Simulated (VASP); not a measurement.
# GdSi2Pt2 (P4mm) in VASP: notebook

One crystal, GdSi2Pt2, is run at these levels: PBEsol+U; tasks: electric field gradients.

All numbers are computed with VASP 6.6.1; they aren't measurements. Logs are shortened: lines on timing, memory, paths and dates and some standing lists are left out, and cuts for length are marked.

### 1 The crystal as given

The structure is tetragonal, space group P4/nmm (No. 129). Conventional cell: a = 4.194 Å, b = 4.194 Å, c = 9.850 Å, α = 90.00°, β = 90.00°, γ = 90.00°. Around Gd (site symmetry 4mm) lie 8 Si at 3.20 Å and 9 Pt at 3.20 to 3.64 Å. Si (site symmetry 4mm) is surrounded by 5 Pt at 2.40 to 2.47 Å. Si (site symmetry -4m2) has 4 Pt at 2.42 Å as nearest neighbours. Pt (site symmetry 4mm) is surrounded by 5 Si at 2.40 to 2.42 Å. Pt (site symmetry -4m2) is surrounded by 4 Si at 2.47 Å.

The cell comes from a database or a generator and needn't be the stable form of this composition.

### 2 Electric field gradients, PBEsol+U, collinear spin, ferromagnetic start

INCAR reads:

```
SYSTEM = GdSi2Pt2
PREC = Accurate ; ENCUT = 520
EDIFF = 1E-7 ; ISMEAR = -1
SIGMA = 0.05 ; LREAL = .False.
LASPH = .True. ; NELM = 120
ALGO = Normal ; ISIF = 2
LWAVE = .False. ; LCHARG = .False.
ISPIN = 2 ; MAGMOM = 7 7 0 0 0 0 0 0 0 0
LORBIT = 11 ; LMAXMIX = 6
LDAU = .True. ; LDAUTYPE = 2
LDAUL = 3 -1 -1 ; LDAUU = 6 0 0
LDAUJ = 0 0 0 ; LDAUPRINT = 1
GGA = PS ; LEFG = .True.
```

KPOINTS reads:

```
Automatic mesh
0
Gamma
  11 11 5
  0 0 0
```

POSCAR reads:

```
GdSi2Pt2
1.0
    4.1938796551      0.0000000000      0.0000000000
    0.0000000000      4.1938796551      0.0000000000
    0.0000000000      0.0000000000      9.8500848804
Gd Si Pt
2 4 4
Direct
    0.5000000000      0.5000000000      0.7454845700
    0.0000000000      0.0000000000      0.2545084500
    0.5000000000      0.5000000000      0.1332961700
    0.0000000000      0.5000000000      0.4999562900
    0.0000000000      0.0000000000      0.8667543900
    0.5000000000      0.0000000000      0.4999562900
    0.5000000000      0.5000000000      0.3764520200
    0.5000000000      0.0000000000      0.0000614800
    0.0000000000      0.0000000000      0.6234898500
    0.0000000000      0.5000000000      0.0000614800
```

Potentials or basis: VASP PAW PBE potentials, release 64 (Gd, Si, Pt).

Started as:

```console
cat potpaw_PBE.64/Gd/POTCAR potpaw_PBE.64/Si/POTCAR potpaw_PBE.64/Pt/POTCAR > POTCAR
mpirun -np 1 vasp_std > vasp.out
```

OUTCAR:

```text
SYSTEM = GdSi2Pt2
   PREC = Accurate
   ENCUT = 520
   EDIFF = 1E-7
   ISMEAR = -1
   LREAL = .False.
   LASPH = .True.
   NELM = 120
   ISIF = 2
   ISPIN = 2
   LORBIT = 11
   GGA = PS

 ion  position               nearest neighbor table
   1  0.500  0.500  0.745-   5 3.20   5 3.20   5 3.20   5 3.20   9 3.20   9 3.20   9 3.20   9 3.20
                             6 3.20   6 3.20   4 3.20   4 3.20   8 3.27  10 3.27  10 3.27   8 3.27
   2  0.000  0.000  0.255-   3 3.20   3 3.20   3 3.20   3 3.20   7 3.20   7 3.20   7 3.20   7 3.20
                             6 3.20   4 3.20   4 3.20   6 3.20  10 3.27   8 3.27  10 3.27   8 3.27
   3  0.500  0.500  0.133-   7 2.40   8 2.47  10 2.47   8 2.47  10 2.47   2 3.20   2 3.20   2 3.20
                             2 3.20
   4  0.000  0.500  0.500-   7 2.42   7 2.42   9 2.42   9 2.42   6 2.97   6 2.97   6 2.97   6 2.97
                             2 3.20   2 3.20   1 3.20   1 3.20
   5  0.000  0.000  0.867-   9 2.40   8 2.47  10 2.47  10 2.47   8 2.47   1 3.20   1 3.20   1 3.20
                             1 3.20
   6  0.500  0.000  0.500-   7 2.42   7 2.42   9 2.42   9 2.42   4 2.97   4 2.97   4 2.97   4 2.97
                             2 3.20   2 3.20   1 3.20   1 3.20
   7  0.500  0.500  0.376-   3 2.40   4 2.42   6 2.42   6 2.42   4 2.42   2 3.20   2 3.20   2 3.20
                             2 3.20
   8  0.500  0.000  0.000-   3 2.47   3 2.47   5 2.47   5 2.47  10 2.97  10 2.97  10 2.97  10 2.97
                             2 3.27   2 3.27   1 3.27   1 3.27
   9  0.000  0.000  0.623-   5 2.40   4 2.42   6 2.42   4 2.42   6 2.42   1 3.20   1 3.20   1 3.20
                             1 3.20
  10  0.000  0.500  0.000-   3 2.47   3 2.47   5 2.47   5 2.47   8 2.97   8 2.97   8 2.97   8 2.97
                             2 3.27   2 3.27   1 3.27   1 3.27

  LATTYP: Found a simple tetragonal cell.
 ALAT       =     4.1938796551
 C/A-ratio  =     2.3486808613

  Lattice vectors:

 A1 = (   4.1938796551,   0.0000000000,   0.0000000000)
 A2 = (   0.0000000000,   4.1938796551,   0.0000000000)
 A3 = (   0.0000000000,   0.0000000000,   9.8500848804)

Analysis of symmetry for initial positions (statically):
=====================================================================
 Subroutine PRICEL returns:
 Original cell was already a primitive cell.

 Routine SETGRP: Setting up the symmetry group for a
 simple tetragonal supercell.

 Subroutine GETGRP returns: Found  8 space group operations
 (whereof  8 operations were pure point group operations)
 out of a pool of 16 trial point group operations.

The static configuration has the point symmetry C_4v.

Analysis of symmetry for dynamics (positions and initial velocities):
=====================================================================
 Subroutine PRICEL returns:
 Original cell was already a primitive cell.

 Routine SETGRP: Setting up the symmetry group for a
 simple tetragonal supercell.

 Subroutine GETGRP returns: Found  8 space group operations
 (whereof  8 operations were pure point group operations)
 out of a pool of 16 trial point group operations.

The dynamic configuration has the point symmetry C_4v.

Analysis of structural, dynamic, and magnetic symmetry:
=====================================================================
 Subroutine PRICEL returns:
 Original cell was already a primitive cell.

 Routine SETGRP: Setting up the symmetry group for a
 simple tetragonal supercell.

 Subroutine GETGRP returns: Found  8 space group operations
 (whereof  8 operations were pure point group operations)
 out of a pool of 16 trial point group operations.

The overall configuration has the point symmetry C_4v.

 Subroutine INISYM returns: Found  8 space group operations
 (whereof  8 operations are pure point group operations),
 and found     1 'primitive' translations

[... 244 lines left out ...]

 E-fermi :   8.5148     XC(G=0): -11.9324

 val. band max:        8.5135368920   @ k =   0.2727   0.0000   0.4000
 cond. band min:       8.5171712563   @ k =   0.3636   0.0000   0.2000
 fundamental gap:      0.0036343643
 Fermi energy:         8.5147916263

 spin component 1

 k-point     1 :       0.0000    0.0000    0.0000
  band No.  band energies     occupation
      1     -36.7432      1.00000
      2     -36.7417      1.00000
      3     -14.1961      1.00000
      4     -14.1741      1.00000
      5     -14.0442      1.00000
      6     -14.0442      1.00000
[... 2921 lines left out ...]
     57      11.9974      0.00000
     58      12.0470      0.00000

 [... further k-points ...]

 [bands above 58 left out]

------------------------ aborting loop because EDIFF is reached ----------------------------------------

  FORCE on cell =-STRESS in cart. coord.  units (eV):
  Direction    XX          YY          ZZ          XY          YZ          ZX
  --------------------------------------------------------------------------------------
  -------------------------------------------------------------------------------------
  Total       -2.4930908     -2.4930908     -2.8333473      0.0000000      0.0000000      0.0000000
  in kB      -23.0556189    -23.0556189    -26.2022446      0.0000000      0.0000000      0.0000000
  external PRESSURE =     -24.1044942 kB  Pullay stress =       0.0000000 kB

 VOLUME and BASIS-vectors are now :
 -----------------------------------------------------------------------------
  energy-cutoff  :      520.00
  volume of cell :      173.25
      direct lattice vectors                 reciprocal lattice vectors
     4.193879655  0.000000000  0.000000000     0.238442703  0.000000000  0.000000000
     0.000000000  4.193879655  0.000000000     0.000000000  0.238442703  0.000000000
     0.000000000  0.000000000  9.850084880     0.000000000  0.000000000  0.101521968

 POSITION                                       TOTAL-FORCE (eV/Angst)
 -----------------------------------------------------------------------------------
      2.09694      2.09694      7.34309        -0.000000      0.000000      0.028195
      0.00000      0.00000      2.50693        -0.000000     -0.000000     -0.027456
      2.09694      2.09694      1.31298        -0.000000     -0.000000     -0.002899
      0.00000      2.09694      4.92461        -0.000000     -0.000000      0.002825
      0.00000      0.00000      8.53760        -0.000000     -0.000000     -0.001344
      2.09694      0.00000      4.92461        -0.000000     -0.000000      0.002825
      2.09694      2.09694      3.70808         0.000000      0.000000      0.065211
      2.09694      0.00000      0.00061        -0.000000     -0.000000     -0.004293
      0.00000      0.00000      6.14143        -0.000000     -0.000000     -0.058771
      0.00000      2.09694      0.00061        -0.000000     -0.000000     -0.004293
 -----------------------------------------------------------------------------------
    total drift:                                0.000000      0.000000     -0.000008

  FREE ENERGIE OF THE ION-ELECTRON SYSTEM (eV)
  ---------------------------------------------------
  free  energy   TOTEN  =       -85.7211612253 eV

  energy  without entropy=      -85.6788460492  energy(sigma->0) =      -85.70000364

 Electric field gradients (V/A^2)
---------------------------------------------------------------------
 ion       V_xx      V_yy      V_zz      V_xy      V_xz      V_yz
---------------------------------------------------------------------
   1     -23.900   -23.900    47.801    -0.000    -0.000     0.000
   2     -23.847   -23.847    47.693    -0.000    -0.000    -0.000
   3       4.111     4.111    -8.221     0.000     0.000     0.000
   4       9.975    10.009   -19.983    -0.000     0.000     0.000
   5       4.069     4.069    -8.139    -0.000    -0.000    -0.000
   6      10.009     9.975   -19.983     0.000     0.000    -0.000
   7       6.110     6.110   -12.219    -0.000    -0.000     0.000
   8      19.293    19.077   -38.370    -0.000    -0.000     0.000
   9       5.933     5.933   -11.866     0.000     0.000     0.000
  10      19.077    19.293   -38.370     0.000     0.000     0.000
---------------------------------------------------------------------

 Electric field gradients after diagonalization (V/A^2)
 (convention: |V_zz| > |V_xx| > |V_yy|)
----------------------------------------------------------------------
 ion       V_xx      V_yy      V_zz     asymmetry (V_yy - V_xx)/ V_zz
----------------------------------------------------------------------
   1     -23.900   -23.900    47.801       0.000
   2     -23.847   -23.847    47.693       0.000
   3       4.111     4.111    -8.221       0.000
   4      10.009     9.975   -19.983       0.002
   5       4.069     4.069    -8.139       0.000
   6      10.009     9.975   -19.983       0.002
   7       6.110     6.110   -12.219       0.000
   8      19.293    19.077   -38.370       0.006
   9       5.933     5.933   -11.866       0.000
  10      19.293    19.077   -38.370       0.006
----------------------------------------------------------------------

           NMR quadrupolar parameters

 Cq : quadrupolar parameter    Cq=e*Q*V_zz/h
 eta: asymmetry parameters     (V_yy - V_xx)/ V_zz
 Q  : nuclear electric quadrupole moment in mb (millibarn)
----------------------------------------------------------------------
 ion       Cq(MHz)       eta       Q (mb)
----------------------------------------------------------------------
   1       0.116       0.000       1.000
   2       0.115       0.000       1.000
   3      -0.020       0.000       1.000
   4      -0.048       0.002       1.000
   5      -0.020       0.000       1.000
   6      -0.048       0.002       1.000
   7      -0.030       0.000       1.000
   8      -0.093       0.006       1.000
   9      -0.029       0.000       1.000
  10      -0.093       0.006       1.000
----------------------------------------------------------------------

 total charge

# of ion       s       p       d       f       tot
--------------------------------------------------
    1        2.016   5.598   0.559   6.952  15.125
    2        2.016   5.598   0.559   6.952  15.125
    3        0.732   0.860   0.000   0.000   1.592
    4        0.725   0.868   0.000   0.000   1.593
    5        0.732   0.860   0.000   0.000   1.592
    6        0.725   0.868   0.000   0.000   1.593
    7        0.796   0.848   8.128   0.000   9.771
    8        0.696   0.668   8.134   0.000   9.497
    9        0.796   0.847   8.127   0.000   9.770
   10        0.696   0.668   8.134   0.000   9.497
--------------------------------------------------
tot          9.930  17.684  33.640  13.904  75.159

 magnetization (x)

# of ion       s       p       d       f       tot
--------------------------------------------------
    1       -0.006  -0.076   0.091   6.907   6.915
    2       -0.006  -0.076   0.091   6.907   6.915
    3       -0.005  -0.001   0.000   0.000  -0.006
    4       -0.004  -0.006   0.000   0.000  -0.010
    5       -0.005  -0.001   0.000   0.000  -0.006
    6       -0.004  -0.006   0.000   0.000  -0.010
    7       -0.005  -0.002  -0.007   0.000  -0.014
    8       -0.004   0.008   0.015   0.000   0.019
    9       -0.005  -0.002  -0.007   0.000  -0.014
   10       -0.004   0.008   0.015   0.000   0.019
--------------------------------------------------
tot         -0.048  -0.154   0.197  13.814  13.808
```

Wall time 40 min (1 thread of Intel Xeon Platinum 8259CL at 2.50GHz (Skylake/Cascade Lake), shared host); peak memory 1 GiB.

What came out:

| Quantity | Value |
| --- | --- |
| Free energy | -85.7212 eV |
| Pressure | -2.4 GPa |
| Largest force | 0.065 eV/Å |
| Band gap on the k mesh | none (metal or under the smearing width) |
| Net moment | 14.39 μB per cell |
| Site moments | Gd +6.92; Si -0.01; Pt -0.01, +0.02 μB |
| Valence electrons inside the program's atomic spheres | Gd 15.12; Si 1.59; Pt 9.77, 9.50 |

Forces in eV/Å, atoms in the order of the input:
```
Gd   0.000  0.000  0.028
Gd   0.000  0.000 -0.027
Si   0.000  0.000 -0.003
Si   0.000  0.000  0.003
Si   0.000  0.000 -0.001
Si   0.000  0.000  0.003
Pt   0.000  0.000  0.065
Pt   0.000  0.000 -0.004
Pt   0.000  0.000 -0.059
Pt   0.000  0.000 -0.004
```

Stress tensor (GPa, compression positive):
```
-2.31  0.00  0.00
 0.00 -2.31  0.00
 0.00  0.00 -2.62
```

Electric field gradients, principal values (V/Å²):
```
 atom      Vxx      Vyy      Vzz
 1 Gd  -23.900  -23.900   47.801
 2 Gd  -23.847  -23.847   47.693
 3 Si    4.111    4.111   -8.221
 4 Si    9.975   10.009  -19.983
 5 Si    4.069    4.069   -8.139
 6 Si    9.975   10.009  -19.983
 7 Pt    6.110    6.110  -12.219
 8 Pt   19.077   19.293  -38.370
 9 Pt    5.933    5.933  -11.866
10 Pt   19.077   19.293  -38.370
```

Eigenvalues of the final occupation matrices:
| site | spin | trace | eigenvalues |
| --- | --- | --- | --- |
| site 1 f | 1 | 6.94 | 0.99 0.99 0.99 0.99 0.99 0.99 0.99 |
| site 1 f | 2 | 0.02 | 0.00 0.00 0.00 0.00 0.00 0.00 0.00 |
| site 2 f | 1 | 6.94 | 0.99 0.99 0.99 0.99 0.99 0.99 0.99 |
| site 2 f | 2 | 0.02 | 0.00 0.00 0.00 0.00 0.00 0.00 0.00 |

Caveat: the PAW data sets were made with another functional, which shifts forces and pressure a little.

(Part 1 of 2 ends here.)
